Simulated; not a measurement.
Relaxation of Al16N16O

Theory: DFT PBE, scalar-relativistic, plane waves, PAW. (420 eV cutoff, 2×2×2 k-mesh, Gaussian smearing of 0.02 eV, no spin polarisation)

What was changed: O interstitial, charge +0, atoms relaxed.

In a supercell of 33 atoms the defect feels its periodic images.

Spin polarisation was left out.

Command:

```bash
dft run input.yaml --threads 4 --pin off --max-ram 8192MiB --backend cpu --events-out ev --progress --plain --runs-dir out
```

Input:

```yaml
crystal:
  lattice:
    - [3.1302084199, -5.4216800216, 0.0]
    - [-6.2604168399, 0.0, 0.0]
    - [0.0, 0.0, -10.0360866438]
  atoms:
    - { symbol: Al, position: [0.3333333333, 0.1666666667, 0.2503828871] }
    - { symbol: Al, position: [0.3333333333, 0.1666666667, 0.7503828871] }
    - { symbol: Al, position: [0.8333333333, 0.1666666667, 0.2503828871] }
    - { symbol: Al, position: [0.8333333333, 0.1666666667, 0.7503828871] }
    - { symbol: Al, position: [0.3333333333, 0.6666666667, 0.2503828871] }
    - { symbol: Al, position: [0.3333333333, 0.6666666667, 0.7503828871] }
    - { symbol: Al, position: [0.8333333333, 0.6666666667, 0.2503828871] }
    - { symbol: Al, position: [0.8333333333, 0.6666666667, 0.7503828871] }
    - { symbol: Al, position: [0.1666666667, 0.3333333333, 0.0003828871] }
    - { symbol: Al, position: [0.1666666667, 0.3333333333, 0.5003828871] }
    - { symbol: Al, position: [0.6666666667, 0.3333333333, 0.0003828871] }
    - { symbol: Al, position: [0.6666666667, 0.3333333333, 0.5003828871] }
    - { symbol: Al, position: [0.1666666667, 0.8333333333, 0.0003828871] }
    - { symbol: Al, position: [0.1666666667, 0.8333333333, 0.5003828871] }
    - { symbol: Al, position: [0.6666666667, 0.8333333333, 0.0003828871] }
    - { symbol: Al, position: [0.6666666667, 0.8333333333, 0.5003828871] }
    - { symbol: "N", position: [0.3333333333, 0.1666666667, 0.0596171129] }
    - { symbol: "N", position: [0.3333333333, 0.1666666667, 0.5596171129] }
    - { symbol: "N", position: [0.8333333333, 0.1666666667, 0.0596171129] }
    - { symbol: "N", position: [0.8333333333, 0.1666666667, 0.5596171129] }
    - { symbol: "N", position: [0.3333333333, 0.6666666667, 0.0596171129] }
    - { symbol: "N", position: [0.3333333333, 0.6666666667, 0.5596171129] }
    - { symbol: "N", position: [0.8333333333, 0.6666666667, 0.0596171129] }
    - { symbol: "N", position: [0.8333333333, 0.6666666667, 0.5596171129] }
    - { symbol: "N", position: [0.1666666667, 0.3333333333, 0.3096171129] }
    - { symbol: "N", position: [0.1666666667, 0.3333333333, 0.8096171129] }
    - { symbol: "N", position: [0.6666666667, 0.3333333333, 0.3096171129] }
    - { symbol: "N", position: [0.6666666667, 0.3333333333, 0.8096171129] }
    - { symbol: "N", position: [0.1666666667, 0.8333333333, 0.3096171129] }
    - { symbol: "N", position: [0.1666666667, 0.8333333333, 0.8096171129] }
    - { symbol: "N", position: [0.6666666667, 0.8333333333, 0.3096171129] }
    - { symbol: "N", position: [0.6666666667, 0.8333333333, 0.8096171129] }
    - { symbol: O, position: [0.0084275855, 0.009927602, 0.8941558421] }
basis:
  ecutwfc: 420
  xc_grid: 2
kpoints:
  mp_grid: { grid: [2, 2, 2], shift: [0.0, 0.0, 0.0] }
hamiltonian:
  xc: pbe
scf:
  occupations: { method: gaussian, width: 0.02 }
output:
  forces: true
  stress: false
  eigenvalues: true
relax:
  adjacent_minimum: "off"
  f_tol: 0.02
  max_steps: 60
```

F is the free energy.

Steps:

| step | F − F(1) (eV) | largest force component (eV/Å) |
| --- | --- | --- |
| 1 | 0.0000 | 3.292 |
| 2 | -0.7578 | 1.618 |
| 3 | -1.0610 | 1.120 |
| 4 | -1.2489 | 1.811 |
| 5 | -1.5238 | 2.528 |
| 6 | -1.9357 | 1.350 |
| 7 | -2.5345 | 1.227 |
| 8 | -3.0587 | 1.216 |
| 9 | -3.5144 | 1.399 |
| 10 | -3.8122 | 0.518 |
| 11 | -3.9294 | 0.182 |
| 12 | -3.9467 | 0.176 |
| 13 | -3.9495 | 0.008 |
| 14 | -3.9495 | 0.008 |

Relaxed structure:

```xyz
33
Lattice="3.1302 -5.4217 0.0000 -6.2604 0.0000 0.0000 0.0000 0.0000 -10.0361" Properties=species:S:1:pos:R:3 pbc="T T T"
Al    0.0834   -1.8030   -2.6330
Al    0.0413   -1.7783   -7.4859
Al    1.5930   -4.4536   -2.5733
Al    1.5768   -4.3805   -7.4299
Al   -3.1267   -1.7849   -2.5725
Al   -3.1978   -1.8070   -7.4305
Al   -1.5310   -4.4853   -2.4920
Al   -1.5308   -4.4852   -7.5518
Al   -1.4816   -0.8987   -0.4797
Al   -1.5238   -0.8745   -5.0493
Al    0.0459   -3.5686   -0.0233
Al    0.0160   -3.5917   -5.0154
Al   -4.6663   -0.8875   -0.0231
Al   -4.6612   -0.8495   -5.0154
Al   -3.1068   -3.5752   -0.0181
Al   -3.0843   -3.5877   -4.9927
N     0.1375   -1.8341   -0.7845
N     0.0642   -1.7913   -5.5575
N     1.5978   -4.4648   -0.6668
N     1.5987   -4.4546   -5.5358
N    -3.1139   -1.7832   -0.6662
N    -3.1224   -1.7882   -5.5364
N    -1.5325   -4.4844   -0.5768
N    -1.5392   -4.4801   -5.6419
N    -1.5257   -0.8739   -3.0840
N    -1.6621   -0.7949   -7.6002
N     0.0118   -3.6092   -3.1398
N     0.0376   -3.5731   -8.1173
N    -4.6485   -0.8379   -3.1395
N    -4.6668   -0.8779   -8.1175
N    -3.0815   -3.5899   -3.1067
N    -3.1154   -3.5704   -8.1221
O    -1.0050   -1.1738   -8.8626
```

The run converged. The run took 56 s on 4 threads of Arm Neoverse V2 (shared host), peak memory 1.1 GiB.